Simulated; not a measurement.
**ScPd3: strain and displacement**

```
CELL_PARAMETERS angstrom
3.96900 0.00000 0.00000
0.00000 3.96900 0.00000
0.00000 0.00000 3.96900
ATOMIC_POSITIONS crystal
Sc 0.00000 0.00000 0.00000
Pd 0.00000 0.50000 0.50000
Pd 0.50000 0.00000 0.50000
Pd 0.50000 0.50000 0.00000
```

Atoms are numbered in the order listed.

The cell comes from COD entry 1523568, which wasn't checked; take it as a given geometry.

Spin polarisation is left out, and whether a magnetic state lies lower isn't shown here.

Theory: DFT, PBEsol, all-electron LAPW, scalar-relativistic.

Sampling and basis: a Γ-centred 8×8×8 k mesh, Fermi–Dirac smearing of 0.05 eV, basis error target 1 meV/atom, no spin polarisation.

The unchanged cell is at -3.29 GPa.

In a metal, stresses and small energies carry noise from the k mesh.

x, y and z are the Cartesian axes of the cell as listed; fractional coordinates follow a strain, and an engineering shear is twice the off-diagonal strain component.

(1) One change gave: energy change +5 meV/atom; stress change (xx, yy, zz, yz, xz, xy) 0.21, 0.21, 0.21, 1.76, 1.76, 1.76 GPa, compression positive. Which change was it?
A. equal xy, yz and zx engineering shear strains of -2 %
B. equal xy, yz and zx engineering shear strains of +2 %
C. equal xy, yz and zx engineering shear strains of -1 %
D. equal xy, yz and zx engineering shear strains of +1 %

Results:

(1) A. For equal xy, yz and zx engineering shear strains of -1 %: energy change +1 meV/atom; stress change (xx, yy, zz, yz, xz, xy) 0.05, 0.05, 0.05, 0.89, 0.89, 0.89 GPa, compression positive. For equal xy, yz and zx engineering shear strains of +1 %: energy change +1 meV/atom; stress change (xx, yy, zz, yz, xz, xy) 0.05, 0.05, 0.05, -0.90, -0.90, -0.90 GPa, compression positive. For equal xy, yz and zx engineering shear strains of +2 %: energy change +5 meV/atom; stress change (xx, yy, zz, yz, xz, xy) 0.21, 0.21, 0.21, -1.80, -1.80, -1.80 GPa, compression positive.

Timing: 5 timed runs behind this (inputs of 4 atoms) took 44 s to 2.1 min of wall time each (median 2 min), on one thread of Arm Neoverse V1 or Intel Xeon 6975P-C (Granite Rapids). Launch command: `dft run input.yaml --threads 1 --pin off --max-ram 4096MiB --backend cpu --events-out ev --progress --plain --runs-dir out`. The hosts were shared, so the times are rough. The program was a development build.
